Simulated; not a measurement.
# Ta: random displacements

The task, for Ta: compute energies and forces of randomly disturbed cells.

Computed with an electronic-structure code (DFT PBEsol, scalar-relativistic, plane waves, PAW, unless a step's input says otherwise).

1 further run of the same task is left out (it didn't finish). Runs told in other sessions of the task aren't counted.

## (1) The system as given

It takes space group Im-3m (No. 229, cubic). Conventional cell: a = 3.303 Å, b = 3.303 Å, c = 3.303 Å, α = 90.00°, β = 90.00°, γ = 90.00°. Ta (site symmetry m-3m) is surrounded by 8 Ta at 2.86 Å.

As a file:

```xyz
8
Lattice="-3.3026 -3.3026 3.3026 -3.3026 3.3026 -3.3026 3.3026 -3.3026 -3.3026" Properties=species:S:1:pos:R:3 pbc="T T T"
Ta   -1.6513   -1.6513   -1.6513
Ta    0.0000    0.0000   -3.3026
Ta    0.0000   -3.3026    0.0000
Ta    1.6513   -1.6513   -1.6513
Ta   -3.3026    0.0000    0.0000
Ta   -1.6513    1.6513   -1.6513
Ta   -1.6513   -1.6513    1.6513
Ta    0.0000    0.0000    0.0000
```

No relaxation comes first: the listed cell is the starting point.

## (2) Zero of energy

The cell is repeated 8 times, 8 atoms in all. Reference values: F = -78452.0207 eV; pressure -3.78 GPa; largest force 0.000 eV/Å; gap on the mesh none (metal). It was computed beforehand with the settings of the runs below.

## (3) Next: random displacements

All atoms are moved at random with no net shift, in some cells together with a random strain.

## (4) rms move = 0.307 Å

File input.yaml:

```yaml
crystal:
  lattice:
    - [-3.2241771145, -3.4839278236, 3.2364083127]
    - [-3.1461925354, 3.208209904, -3.4341416531]
    - [2.948459195, -3.0723389926, -3.1005374013]
  atoms:
    - { symbol: Ta, position: [0.5885264335, 0.6168462713, 0.565072389] }
    - { symbol: Ta, position: [-0.0097694851, 0.4736308436, 0.4815888898] }
    - { symbol: Ta, position: [0.5021957547, -0.042728089, 0.4436176323] }
    - { symbol: Ta, position: [0.0343651613, -0.0204396054, 0.5127736992] }
    - { symbol: Ta, position: [0.4556693121, 0.5179969339, -0.0219768043] }
    - { symbol: Ta, position: [-0.0471760296, 0.4617504021, -0.0207520701] }
    - { symbol: Ta, position: [0.5126676849, 0.0067164344, 0.0376348492] }
    - { symbol: Ta, position: [-0.0364788318, -0.013773191, 0.0020414149] }
basis:
  ecutwfc: 420
kpoints:
  mp_grid: { grid: [10, 10, 10] }
hamiltonian:
  xc: pbesol
scf:
  occupations: { method: gaussian, width: 0.15 }
output:
  forces: true
  stress: true
  eigenvalues: true
```

Command:

```bash
$ dft run input.yaml --threads 2 --pin off --max-ram 5120MiB --backend cpu --events-out ev --progress --plain --runs-dir out
```

## (5) Point rms move = 0.274 Å

File input.yaml:

```yaml
crystal:
  lattice:
    - [-3.30256, -3.30256, 3.30256]
    - [-3.30256, 3.30256, -3.30256]
    - [3.30256, -3.30256, -3.30256]
  atoms:
    - { symbol: Ta, position: [0.535078978, 0.5051468491, 0.5074172261] }
    - { symbol: Ta, position: [-0.0211172204, 0.5118735146, 0.5156751895] }
    - { symbol: Ta, position: [0.4838667877, -0.0410224304, 0.469881253] }
    - { symbol: Ta, position: [0.0167581151, -0.0280636855, 0.4663651456] }
    - { symbol: Ta, position: [0.5022861439, 0.4927003189, 0.0321432197] }
    - { symbol: Ta, position: [-0.0625786442, 0.5424330177, 0.0298250794] }
    - { symbol: Ta, position: [0.5236815164, -0.0156439244, -0.0157304107] }
    - { symbol: Ta, position: [0.0220243235, 0.0325763401, -0.0055767025] }
basis:
  ecutwfc: 420
kpoints:
  mp_grid: { grid: [10, 10, 10] }
hamiltonian:
  xc: pbesol
scf:
  occupations: { method: gaussian, width: 0.15 }
output:
  forces: true
  stress: true
  eigenvalues: true
```

## (6) Point rms move = 0.042 Å

File input.yaml:

```yaml
crystal:
  lattice:
    - [-3.4645197197, -3.4313853778, 3.3703739099]
    - [-3.4608956941, 3.3991186519, -3.3990166102]
    - [3.4322529937, -3.2607639543, -3.2320192123]
  atoms:
    - { symbol: Ta, position: [0.4960477896, 0.4957197736, 0.5006413857] }
    - { symbol: Ta, position: [-0.003445466, 0.494371871, 0.4950143568] }
    - { symbol: Ta, position: [0.4998049493, 0.0001607261, 0.5054975626] }
    - { symbol: Ta, position: [0.0068645968, -0.0055355263, 0.4935616742] }
    - { symbol: Ta, position: [0.5017228178, 0.4990456594, 0.0010100391] }
    - { symbol: Ta, position: [-0.0047394174, 0.5014580985, -0.0044587905] }
    - { symbol: Ta, position: [0.5067205256, 0.0126958337, 0.0114218104] }
    - { symbol: Ta, position: [-0.0029757958, 0.002083564, -0.0026880384] }
basis:
  ecutwfc: 420
kpoints:
  mp_grid: { grid: [10, 10, 10] }
hamiltonian:
  xc: pbesol
scf:
  occupations: { method: gaussian, width: 0.15 }
output:
  forces: true
  stress: true
  eigenvalues: true
```

## (7) rms move = 0.079 Å

File input.yaml:

```yaml
crystal:
  lattice:
    - [-3.5452155752, -3.232168933, 3.4466871574]
    - [-2.9073213477, 2.8972114289, -3.1437504341]
    - [3.210258071, -2.7290372133, -3.2785129418]
  atoms:
    - { symbol: Ta, position: [0.5126740733, 0.5060501783, 0.5178237185] }
    - { symbol: Ta, position: [-0.0016205394, 0.5100938754, 0.5156038248] }
    - { symbol: Ta, position: [0.4967317268, -0.0066115347, 0.4902087079] }
    - { symbol: Ta, position: [0.0216853355, 0.0104904734, 0.5097722429] }
    - { symbol: Ta, position: [0.4991178511, 0.4973926635, -0.0124906321] }
    - { symbol: Ta, position: [0.0033459296, 0.4924042485, -0.006891451] }
    - { symbol: Ta, position: [0.484154542, -0.0025868288, -0.0047221285] }
    - { symbol: Ta, position: [-0.0160889189, -0.0072330756, -0.0093042824] }
basis:
  ecutwfc: 420
kpoints:
  mp_grid: { grid: [10, 10, 10] }
hamiltonian:
  xc: pbesol
scf:
  occupations: { method: gaussian, width: 0.15 }
output:
  forces: true
  stress: true
  eigenvalues: true
```

## (8) At rms move = 0.445 Å

File input.yaml:

```yaml
crystal:
  lattice:
    - [-3.3438483621, -3.3035538191, 3.3147671964]
    - [-3.3196728357, 3.3661233655, -3.2280221236]
    - [3.4064179085, -3.3944288194, -3.3430726503]
  atoms:
    - { symbol: Ta, position: [0.4525120458, 0.4776178405, 0.5319061612] }
    - { symbol: Ta, position: [-0.0195334844, 0.4633949716, 0.4525607617] }
    - { symbol: Ta, position: [0.5720739878, 0.0979778639, 0.5059890054] }
    - { symbol: Ta, position: [-0.0762464881, -0.1351018553, 0.4852797412] }
    - { symbol: Ta, position: [0.4152695978, 0.4752603828, -0.0179922605] }
    - { symbol: Ta, position: [0.0617727446, 0.5818732455, 0.0231091412] }
    - { symbol: Ta, position: [0.5135040136, 0.0307870839, 0.0117809933] }
    - { symbol: Ta, position: [0.0806475828, 0.008190467, 0.0073664565] }
basis:
  ecutwfc: 420
kpoints:
  mp_grid: { grid: [10, 10, 10] }
hamiltonian:
  xc: pbesol
scf:
  occupations: { method: gaussian, width: 0.15 }
output:
  forces: true
  stress: true
  eigenvalues: true
```

(Steps that only read results are left out.)

What does the calculation give?

As calculated:

```
      quantity                                     value
costliest cell  937.9 meV/atom at an rms move of 0.445 Å
```

In words: The cost runs from 90.7 to 937.9 meV/atom. Energy over the square of the rms move lies between 4.7 and 70.2 eV/Å² per atom; a harmonic solid under isotropic random moves would keep it roughly constant, while strain and close contacts change it. Spin-orbit coupling is left out for Ta.

Cost: 7 of the runs behind this (inputs of 8 atoms; 1 unconverged or failed) lasted 24 s to 3.8 min of wall time each (median 2 min), on 2 threads of Intel Xeon Platinum 8488C (Sapphire Rapids) or Intel Xeon at 2.7 GHz. The hosts were shared, so the times are rough. The program was a development build.
